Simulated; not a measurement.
CuCl, DFT, PBE, all-electron PAW with datasets made for the crystal, scalar-relativistic, run on 1 thread of Intel(R) Xeon(R) Platinum 8488C (Sapphire Rapids) on a shared host.

The cell is COD entry 9008865, as deposited and not checked against the literature; nothing was relaxed. The listed cell was then made from it by scaling, straining or moving an atom.

Command: `dft run input.yaml --threads 1 --pin off --max-ram 6144MiB --backend cpu --events-out ev --progress --plain --runs-dir out`

```yaml
crystal:
  lattice:
    - [3.8837578872, 0.0, 0.0]
    - [-1.9418789436, 3.3634329925, 0.0]
    - [0.0, 0.0, 6.3769114534]
  atoms:
    - { symbol: Cu, position: [0.3333333333, 0.6666666667, 0.0] }
    - { symbol: Cu, position: [0.6666666667, 0.3333333333, 0.5] }
    - { symbol: Cl, position: [0.3333333333, 0.6666666667, 0.385] }
    - { symbol: Cl, position: [0.6666666667, 0.3333333333, 0.885] }
kpoints:
  mp_grid: { grid: [12, 12, 7] }
scf:
  occupations: { method: fermi_dirac, width: 0.03 }
hamiltonian:
  xc: pbe
  pseudopotentials: { kind: all_electron, datasets: crystal }
output:
  forces: true
  stress: true
  eigenvalues: true
  efg: { contact_densities: true }
```

Task: How large is the problem that the program sets up?

Result: 76 irreducible k-points, 893 plane waves at Γ, 22 bands.

Task: About how long does it take, and how much memory does it use?

Result: 33 s of wall time for 11 SCF iterations, with a peak of 0.95 GiB. Times on shared machines scatter by tens of per cent.

Task: And the same cell and mesh by frozen-core PAW, asked for forces, stress, eigenvalues, efg, write_density, write_potential, elf, on the same hardware?

Result: 15 s, peak memory 0.5 GiB.
